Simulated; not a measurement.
Run this with the program, Python API and show what comes out.

Input file `ba2znn2.vasp`:
```text
Ba2ZnN2
1.0
  -2.07600000    2.07600000    6.52750000
   2.07600000   -2.07600000    6.52750000
   2.07600000    2.07600000   -6.52750000
Ba Zn N
2 1 2
Direct
   0.34430000    0.34430000    0.00000000
   0.65570000    0.65570000    0.00000000
   0.00000000    0.00000000    0.00000000
   0.14110000    0.14110000    0.00000000
   0.85890000    0.85890000    0.00000000
```

Script `edit.py`:
```python
"""Keys set on an Input object, for Ba2ZnN2."""

import dft as az
from ase.io import read


def main() -> None:
    atoms = read("ba2znn2.vasp", format="vasp")
    xtal = az.Crystal.from_ase(atoms)

    calc = xtal.calculation().functional("pbesol").kpoints(6, 6, 6).occupations("fixed").band_table()
    typed = calc.input()
    rows = []
    for value in [0.0001, 1e-06, 1e-08]:
        edited = typed.set(az.key.scf.convergence.dr2_threshold, value)
        r = az.Session.from_dict(edited).plan().execute().report
        rows.append((value, r["free_energy_ev"], r["n_iterations"], len(r["eigenvalues_ev"][0]) if "eigenvalues_ev" in r else 0))
    print("  threshold eV            F eV      iterations    bands listed")
    for row in rows:
        print(f"{str(row[0]):>14s}  {row[1]:14.5f}  {row[2]:14d}  {row[3]:14d}")
    print(edited.to_yaml())


if __name__ == "__main__":
    main()
```

Output of `python edit.py`:
```text
DeckWarning: basis.ecutwfc = 420 eV, auto-derived from the records' recommended cutoffs: set by Ba (normal level)
  threshold eV            F eV      iterations    bands listed
        0.0001    -15765.69061               6              25
         1e-06    -15765.69061               7              25
         1e-08    -15765.69061               9              25
crystal:
  lattice:
    - [-2.076, 2.076, 6.5275]
    - [2.076, -2.076, 6.5275]
    - [2.076, 2.076, -6.5275]
  atoms:
    - { symbol: Ba, position: [0.3443, 0.3443, 0.0] }
    - { symbol: Ba, position: [0.6557000000000001, 0.6557, 0.0] }
    - { symbol: Zn, position: [0.0, 0.0, 0.0] }
    - { symbol: "N", position: [0.1411, 0.1411, 0.0] }
    - { symbol: "N", position: [0.8589, 0.8588999999999999, 0.0] }
kpoints:
  mp_grid:
    grid: [6, 6, 6]
hamiltonian:
  xc: pbesol
scf:
  occupations:
    method: fixed
  convergence:
    dr2_threshold: 1.0e-08
output:
  eigenvalues: true
```
(Warnings from the package without file and line, repeats left out.)

Total energies depend on the potentials; only differences at equal settings carry meaning. A total without «per atom» is that of the whole cell that was run. The structure is a deposited one; some such entries were measured under pressure or heat, so a shift against it needn't be the functional's error alone. Hardware and time: 19 s on 1 thread of Arm Neoverse V2, on a shared host, peak memory 0.51 GiB.
